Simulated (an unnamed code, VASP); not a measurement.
## AlCu3: VASP beside the unnamed code

```
Al Cu
1.0
     0.00000    2.88801    2.88801
     2.88801    0.00000    2.88801
     2.88801    2.88801    0.00000
Al Cu
1 3
Direct
  0.00000 0.00000 0.00000
  0.50000 0.50000 0.50000
  0.25000 0.25000 0.25000
  0.75000 0.75000 0.75000
```

The cell comes from a database or a generator and needn't be the stable form of this composition.

Alike in both runs: task single point; functional PBE; k mesh 6 × 6 × 6; occupations gaussian, width 0.1 eV; no spin polarisation.

|  | VASP | unnamed code |
| --- | --- | --- |
| version | VASP 6.6.1 | unnamed code |
| potentials or method | VASP PAW PBE potentials, release 64 (Al, Cu) | scalar-relativistic, plane waves, PAW |
| plane-wave cutoff (eV) | 520 | 420 |
| valence electrons in the cell | 36 | 60 |

The unnamed code gave:

* gap on the k mesh at the Fermi level (eV): none
* pressure (GPa): 6.0

Task: Estimate VASP's values.

Result: gap on the k mesh at the Fermi level (eV): none; pressure (GPa): 6.5.

A gap of «none» marks a metal or a gap that the smearing closes. The two sets of potentials don't hold the same shells in valence.

How long it took:

|  | VASP | unnamed code |
| --- | --- | --- |
| wall time | not given | 2.9 s |
| run on | 1 core | 1 thread |
| processor | AMD EPYC 9R45 (Zen 5) | Arm Neoverse N1 |
| launch command | `mpirun -np 1 vasp_std > vasp.out` | `dft run input.yaml --threads 1 --pin off --max-ram 2560MiB --backend cpu --events-out ev --progress --plain --runs-dir out` |

Each run was timed once on a host shared with other jobs, which can slow it. A run may also have computed things that aren't shown. The unnamed code was a development build. These times show the scale of the cost.
